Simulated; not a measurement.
## WSBr₄: do the settings matter for the field gradients?

Cell: a COD entry, taken as it stands.

Space group P2_1/c (No. 14); a = 9.6420, b = 6.0240, c = 12.7760 Å, β = 109.17°.

```
site  Wyckoff  site symmetry       x       y       z
   W       4e              1  0.7654  0.0504  0.9540
   S       4e              1  0.6099  0.2603  0.9817
 Br9       4e              1  0.6077  0.7835  0.8285
Br13       4e              1  0.9959  0.2410  0.0786
Br17       4e              1  0.8057  0.2349  0.7959
Br21       4e              1  0.7927  0.7887  0.1068
```

One atom of each set is listed.

Reference run. Method: Kohn–Sham DFT, PBE, plane waves and PAW, scalar-relativistic, 420 eV cutoff, Γ-centred 3×5×3 k-points, Fermi–Dirac smearing 0.02 eV.

Question: The input is changed as follows: `kpoints.mp_grid.shift`: not typed → [0.5, 0.5, 0.5]; `scf.initial_density.chi_scale`: not typed → 0.0. What happens to V_zz (10²¹ V/m²) and η?

Answer: 

```
site  V_zz reference  η reference  V_zz changed  η changed
   W           -6.16         0.80         -6.16       0.80
   S           -8.01         0.33         -8.01       0.33
 Br9            28.1         0.20          28.1       0.20
Br13            26.5         0.65          26.4       0.65
Br17            26.3         0.39          26.3       0.39
Br21            27.4         0.36          27.4       0.36
```

No V_zz moves by more than 0.01. SCF iterations: 8 and 11.

On the reference run: The largest force is 0.9 eV/Å, so the atoms aren't at the calculated equilibrium and relaxing them would move these values. Without spin–orbit coupling the gradients at and beside W can be off by some per cent, at some sites by more.

Run times: of two timed runs behind this (inputs of 24 atoms), the shorter took 64 s of wall time and the longer 69 s, on one thread of Intel Xeon 6975P-C (Granite Rapids). Launch command: `dft run input.yaml --threads 1 --pin off --max-ram 3072MiB --backend cpu --events-out ev --progress --plain --runs-dir out`. The hosts were shared, and the program was a development build.
